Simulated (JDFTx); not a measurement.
## TaRu under changes of volume

One of the cells (16.185 Å³/atom); the others are scaled copies at fixed shape and fractional positions:

```
Ta Ru
1.0
     3.18700    0.00000    0.00000
     0.00000    3.18700    0.00000
     0.00000    0.00000    3.18700
Ta Ru
1 1
Direct
  0.50000 0.50000 0.50000
  0.00000 0.00000 0.00000
```

| Property | Result |
| --- | --- |
| Program | JDFTx 1.7.0 (patched build) |
| Functional | PBE |
| Potentials or basis | PseudoDojo-SR-PBE-0.5-standard |
| Cutoff | 1143 eV |
| Density cutoff | 9143 eV |
| k mesh | 8 × 8 × 8 |
| Occupations | fermi-dirac, width 0.05 eV |
| Spin | no spin polarisation |

```csv
volume (Å³/atom),energy over the lowest point (meV/atom),pressure (GPa)
15.214,32.99,14.4
15.538,10.47,8.1
15.861,0.00,2.5
16.185,0.33,-2.6
16.509,?,?
16.833,29.04,-11.2
17.156,55.52,-14.9
```

Question: What does the run at 16.509 Å³/atom give?

Answer: Energy over the lowest point 10.35 meV/atom; pressure -7.1 GPa.

Worked out: A Birch-Murnaghan fit of order 3 (a polynomial in V^(-2/3)) to the other rows has its minimum at 16.01 Å³/atom with B0 = V·E''(V) = 251 GPa and B' = 4.3. It gives 10.32 meV/atom at 16.509 Å³/atom, against the run's 10.35, and -dE/dV = -7.2 GPa, against -7.1.

Energies are extrapolated to zero smearing.

Run times: 7 timed runs behind this (PBE equation of state; inputs of 2 atoms) took 90 s to 1.7 min of wall time each (median 96 s), on one thread of Arm Neoverse V1. Launch command: `jdftx -c 1 -i TaRu.in -o TaRu.out`. The hosts were shared with other jobs, which can slow a run.
